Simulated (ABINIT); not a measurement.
# HgS (F-43m) in ABINIT: settings compared, part 2 of 3

ABINIT 10.8.3 (patched build). Earlier steps stand in the parts before.

## (3) Equation of state, revPBE+D3(BJ)

The input, run.abi:

```
# Datasets: one volume each
ndtset 7
getwfk -1
scalecart1 3*0.9795861087
scalecart2 3*0.9864848297
scalecart3 3*0.9932883884
scalecart4 3*1.0000000000
scalecart5 3*1.0066227096
scalecart6 3*1.0131594038
scalecart7 3*1.0196128224

# Pseudopotentials
pp_dirpath "./"
pseudos "Hg.GGA_PBE-JTH.xml, S.GGA_PBE-JTH.xml"

# Structure
acell 4.1377767515 4.1377767515 4.1377767515 Angstrom
rprim
     0.0000000000     0.7071067812     0.7071067812
     0.7071067812     0.0000000000     0.7071067812
     0.7071067812     0.7071067812     0.0000000000
ntypat 2
znucl 80 16
natom 2
typat 1 2
xred
     0.0000000000     0.0000000000     0.0000000000
     0.7500000000     0.7500000000     0.7500000000

# Plane-wave basis
ecut 20.0
pawecutdg 40.0

# k points
kptopt 1
ngkpt 8 8 8
nshiftk 1
shiftk 0.0 0.0 0.0

# Exchange and correlation
ixc 14
vdw_xc 7

# Bands and occupations
nband 13
occopt 3
tsmear 0.05 eV

# SCF cycle
nstep 100
tolvrs 1.0e-9

# Output
iomode 3
prtwf 1
prtden 0
prteig 0
prtebands 0
enunit 1
```

Potentials or basis: JTH PAW PBE v2.0.

Run with:

```bash
$ abinit run.abi > log 2>&1
```

run.abo:

```text
.Version 10.8.3 of ABINIT
 DATASET    1 : space group F-4 3 m (#216); Bravais cF (face-center cubic)
================================================================================
 Values of the parameters that define the memory need for DATASET  1.
     intxc =       0    ionmov =       0      iscf =      17    lmnmax =      18
     lnmax =       6     mgfft =      32  mpssoang =       3    mqgrid =    3001
     natom =       2  nloc_mem =       2    nspden =       1   nspinor =       1
    nsppol =       1      nsym =      24    n1xccc =       1    ntypat =       2
    occopt =       3   xclevel =       2
       mpw =        1374          nfft =       32768          nkpt =          29
 PAW method is used; the additional fine FFT grid is defined by:
   mgfftf=        45    nfftf =     91125
================================================================================
================================================================================
[... 71 lines left out ...]
 DATASET    7 : space group F-4 3 m (#216); Bravais cF (face-center cubic)
================================================================================
 Values of the parameters that define the memory need for DATASET  7.
     intxc =       0    ionmov =       0      iscf =      17    lmnmax =      18
     lnmax =       6     mgfft =      36  mpssoang =       3    mqgrid =    3001
     natom =       2  nloc_mem =       2    nspden =       1   nspinor =       1
    nsppol =       1      nsym =      24    n1xccc =       1    ntypat =       2
    occopt =       3   xclevel =       2
       mpw =        1543          nfft =       46656          nkpt =          29
 PAW method is used; the additional fine FFT grid is defined by:
   mgfftf=        48    nfftf =    110592
================================================================================
================================================================================

--------------------------------------------------------------------------------
------------- Echo of variables that govern the present computation ------------
--------------------------------------------------------------------------------
 -outvars: echo values of preprocessed input variables --------
            acell      7.8192648305E+00  7.8192648305E+00  7.8192648305E+00 Bohr
              amu      2.00590000E+02  3.20660000E+01
             ecut      2.00000000E+01 Hartree
           enunit           1
           getwfk          -1
              ixc          14
           jdtset        1    2    3    4    5    6    7
         kptrlatt        8    0    0      0    8    0      0    0    8
          kptrlen1     6.12771457E+01
          kptrlen2     6.17086891E+01
          kptrlen3     6.21342797E+01
          kptrlen4     6.25541186E+01
          kptrlen5     6.29683964E+01
          kptrlen6     6.33772936E+01
          kptrlen7     6.37809815E+01
            natom           2
            nband          13
           ndtset           7
            ngfft1         32      32      32
            ngfft2         32      32      32
            ngfft3         32      32      32
            ngfft4         32      32      32
            ngfft5         32      32      32
            ngfft6         32      32      32
            ngfft7         36      36      36
          ngfftdg1         45      45      45
          ngfftdg2         45      45      45
          ngfftdg3         48      48      48
          ngfftdg4         48      48      48
          ngfftdg5         48      48      48
          ngfftdg6         48      48      48
          ngfftdg7         48      48      48
             nkpt          29
            nstep         100
[... 54 lines left out ...]
                       8.2379194721E+00  8.2379194721E+00  8.2379194721E+00
            xcart4     0.0000000000E+00  0.0000000000E+00  0.0000000000E+00
                       8.2935827785E+00  8.2935827785E+00  8.2935827785E+00
            xcart5     0.0000000000E+00  0.0000000000E+00  0.0000000000E+00
                       8.3485087687E+00  8.3485087687E+00  8.3485087687E+00
            xcart6     0.0000000000E+00  0.0000000000E+00  0.0000000000E+00
                       8.4027213832E+00  8.4027213832E+00  8.4027213832E+00
            xcart7     0.0000000000E+00  0.0000000000E+00  0.0000000000E+00
                       8.4562433445E+00  8.4562433445E+00  8.4562433445E+00
             xred      0.0000000000E+00  0.0000000000E+00  0.0000000000E+00
                       7.5000000000E-01  7.5000000000E-01  7.5000000000E-01
            znucl       80.00000   16.00000

================================================================================

 chkinp: Checking input parameters for consistency, jdtset=   1.

 chkinp: Checking input parameters for consistency, jdtset=   2.
[... 40 lines left out ...]
 getcut: wavevector=  0.0000  0.0000  0.0000  ngfft=  45  45  45
         ecut(hartree)=     40.000   => boxcut(ratio)=   2.01766

--- Pseudopotential description ------------------------------------------------
- pspini: atom type   1  psp file is ./Hg.GGA_PBE-JTH.xml
 Pseudopotential format is: paw10
 basis_size (lnmax)=  6 (lmn_size= 18), orbitals=   0   0   1   1   2   2
 Spheres core radius: rc_sph= 2.40020299
 Shapefunction is SIN type: shapef(r)=[sin(pi*r/rshp)/(pi*r/rshp)]**2
 Radius for shape functions =  2.25617906
 Compensation charge density is not taken into account in XC energy/potential

- pspini: atom type   2  psp file is ./S.GGA_PBE-JTH.xml
 Pseudopotential format is: paw10
 basis_size (lnmax)=  4 (lmn_size=  8), orbitals=   0   0   1   1
 Spheres core radius: rc_sph= 1.90380259
 Shapefunction is SIN type: shapef(r)=[sin(pi*r/rshp)/(pi*r/rshp)]**2
 Radius for shape functions =  1.40128485
 Compensation charge density is not taken into account in XC energy/potential

   8.28133943E+02                                ecore*ucvol(ha*bohr**3)
--------------------------------------------------------------------------------

[... 1144 lines left out ...]
 getcut: wavevector=  0.0000  0.0000  0.0000  ngfft=  36  36  36
         ecut(hartree)=     20.000   => boxcut(ratio)=   2.24296

 getcut : COMMENT -
  Note that boxcut > 2.2 ; recall that boxcut=Gcut(box)/Gcut(sphere) = 2
  is sufficient for exact treatment of convolution.
  Such a large boxcut is a waste : you could raise ecut
  e.g. ecut=   25.154306 Hartrees makes boxcut=2

 Fine grid specifications (used for densities):

 getcut: wavevector=  0.0000  0.0000  0.0000  ngfft=  48  48  48
         ecut(hartree)=     40.000   => boxcut(ratio)=   2.11468
--------------------------------------------------------------------------------
[... 148 lines left out ...]
-Cartesian components of stress tensor (GPa)         [Pressure= -1.8138E+00 GPa]
- sigma(1 1)=  1.81382193E+00  sigma(3 2)=  0.00000000E+00
- sigma(2 2)=  1.81382193E+00  sigma(3 1)=  0.00000000E+00
- sigma(3 3)=  1.81382193E+00  sigma(2 1)=  0.00000000E+00

== END DATASET(S) ==============================================================
================================================================================

 -outvars: echo values of variables after computation  --------
            acell      7.8192648305E+00  7.8192648305E+00  7.8192648305E+00 Bohr
           etotal1    -5.2524230823E+01
           etotal2    -5.2525446399E+01
           etotal3    -5.2526298208E+01
           etotal4    -5.2526804235E+01
           etotal5    -5.2527017330E+01
           etotal6    -5.2526965206E+01
           etotal7    -5.2526680923E+01
            fcart1     7.7679356468E-31  3.8839678234E-31 -1.5535871294E-30
                      -7.7679356468E-31 -3.8839678234E-31  1.5535871294E-30
            fcart2    -1.5427225283E-30 -7.7136126413E-30  4.6281675848E-30
                       1.5427225283E-30  7.7136126413E-30 -4.6281675848E-30
            fcart3    -0.0000000000E+00 -0.0000000000E+00 -0.0000000000E+00
                      -0.0000000000E+00 -0.0000000000E+00 -0.0000000000E+00
            fcart4    -4.5656171117E-29  3.9140176956E-46  4.5656171117E-29
                       4.5656171117E-29 -3.9140176956E-46 -4.5656171117E-29
            fcart5     1.8142317149E-29 -6.0474390496E-30 -6.0474390496E-30
                      -1.8142317149E-29  6.0474390496E-30  6.0474390496E-30
[... 38 lines left out ...]
                       0.0000000000E+00  0.0000000000E+00  0.0000000000E+00
           xangst1     0.0000000000E+00  0.0000000000E+00  0.0000000000E+00
                       4.2991830243E+00  4.2991830243E+00  4.2991830243E+00
           xangst2     0.0000000000E+00  0.0000000000E+00  0.0000000000E+00
                       4.3294599586E+00  4.3294599586E+00  4.3294599586E+00
           xangst3     0.0000000000E+00  0.0000000000E+00  0.0000000000E+00
                       4.3593192469E+00  4.3593192469E+00  4.3593192469E+00
           xangst4     0.0000000000E+00  0.0000000000E+00  0.0000000000E+00
                       4.3887750001E+00  4.3887750001E+00  4.3887750001E+00
           xangst5     0.0000000000E+00  0.0000000000E+00  0.0000000000E+00
                       4.4178405824E+00  4.4178405824E+00  4.4178405824E+00
           xangst6     0.0000000000E+00  0.0000000000E+00  0.0000000000E+00
                       4.4465286625E+00  4.4465286625E+00  4.4465286625E+00
           xangst7     0.0000000000E+00  0.0000000000E+00  0.0000000000E+00
                       4.4748512647E+00  4.4748512647E+00  4.4748512647E+00
             xred      0.0000000000E+00  0.0000000000E+00  0.0000000000E+00
                       7.5000000000E-01  7.5000000000E-01  7.5000000000E-01
 Calculation completed.
```

What came out:

```yaml
Equilibrium_volume: 25.69 Å³/atom
Bulk_modulus: 57 GPa
Pressure_derivative_of_the_bulk_modulus: "5.0 (rough: it moves with the points fitted)"
```

Energy against volume, from the lowest point:
```tsv
volume (Å³/atom)	energy (meV/atom)
23.544	37.91
24.045	21.37
24.546	9.78
25.047	2.90
25.548	0.00
26.049	0.71
26.550	4.58
```

Caveat: pressures at fixed basis lie under the slope of the energies; the PAW data sets were made with another functional, which shifts forces and pressure a little.

(Continued in part 3 of 3.)
